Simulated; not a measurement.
## A plane-wave run on YbFe2

Input file of the program:

```yaml
crystal:
  lattice:
    - [0.0, 3.60695951, 3.60695951]
    - [3.60695951, 0.0, 3.60695951]
    - [3.60695951, 3.60695951, 0.0]
  atoms:
    - { symbol: Yb, position: [0.0, 0.0, 0.0] }
    - { symbol: Yb, position: [0.25, 0.25, 0.25] }
    - { symbol: Fe, position: [0.625, 0.625, 0.625] }
    - { symbol: Fe, position: [0.125, 0.625, 0.625] }
    - { symbol: Fe, position: [0.625, 0.625, 0.125] }
    - { symbol: Fe, position: [0.625, 0.125, 0.625] }
kpoints:
  mp_grid: { grid: [4, 4, 4], shift: [0.0, 0.0, 0.0] }
  band_path:
    path:
      - [0.375, 0.375, 0.75]
      - [0.0, 0.0, 0.0]
      - [0.5, 0.5, 0.5]
      - [0.5, 0.25, 0.75]
      - [0.5, 0.0, 0.5]
    npoints: 13
magnetization:
  spin_polarized: false
scf:
  occupations: { method: fermi_dirac }
  lower_state_search: "off"
  max_iter: 200
hamiltonian:
  pseudopotentials: { kind: paw }
  xc: { exchange: rpw86, correlation: pbe }
basis:
  ecutwfc: 420
  fft_grid_basis: typed
output:
  forces: true
  stress: true
  eigenvalues: true
  bader: true
  populations: true
  elf: true
  write_potential: true
  volumetric_format: npy
  dos:
    e_range: [-12, 8]
    de: 0.05
    projected: { site_lists: { Fe: [Fe], Yb: [Yb] } }
checkpoint:
  read: saved_state
```

The run starts from an earlier solution of this cell. 

Output (shortened):

```
SCF iter   1: F=—  Δρ=3.11e-3  dr2=4.24e-3
SCF iter   2: F=—  Δρ=1.57e-3  dr2=9.95e-4
SCF iter   3: F=—  Δρ=4.42e-4  dr2=1.20e-4
SCF iter   4: F=—  Δρ=1.53e-4  dr2=8.13e-6
SCF iter   5: F=—  Δρ=7.76e-5  dr2=5.89e-6
SCF iter   6: F=—  Δρ=2.42e-5  dr2=3.45e-7
SCF iter   7: F=—  Δρ=2.06e-5  dr2=3.53e-7
SCF iter   8: F=-45750.4661 eV  Δρ=7.57e-6  dr2=3.93e-8
Free energy (F): -45750.4661 eV
Harris-Foulkes:  -45750.4661 eV  (|F-HF|=3.14e-8)
Internal energy: -45749.8400 eV  (E = F + TS)
E sigma→0 (E₀):  -45750.1530 eV
Entropy (-TS):   -0.6261 eV (-104.345 meV/atom)
Fermi energy:    17.1435 eV
--- Stress (GPa, compression-positive) ---
       -2.1451       0.0000       0.0000
        0.0000      -2.1451       0.0000
        0.0000       0.0000      -2.1451
  P = ⅓ Tr σ = -2.1451 GPa (-21.451 kbar)
--- Löwdin populations: 6 sites ---
  site symbol       q [e]
     0     Yb     24.5128
     1     Yb     24.5128
     2     Fe     15.5992
     3     Fe     15.5992
     4     Fe     15.5992
     5     Fe     15.5992
  spilling = 0.0052 (of n_electrons = 112.0000)
--- Bader charges: 6 sites ---
  site symbol  charge [e]  shift [e]
     0     Yb      1.1350     0.0000
     1     Yb      1.1350     0.0000
     2     Fe     -0.5675     0.0000
     3     Fe     -0.5675     0.0000
     4     Fe     -0.5675     0.0000
     5     Fe     -0.5675     0.0000
```

Origin: a database entry at a rescaled volume. Caveats: no spin polarisation, so a magnetic state may lie lower; the k mesh is coarse if the cell is a metal; forces of this functional can be a tenth off on these datasets; f levels without a U or exact exchange are poorly placed.

The run behind this (6 atoms in its input) needed 43 s on one thread (processor not recorded). The program was a development build.
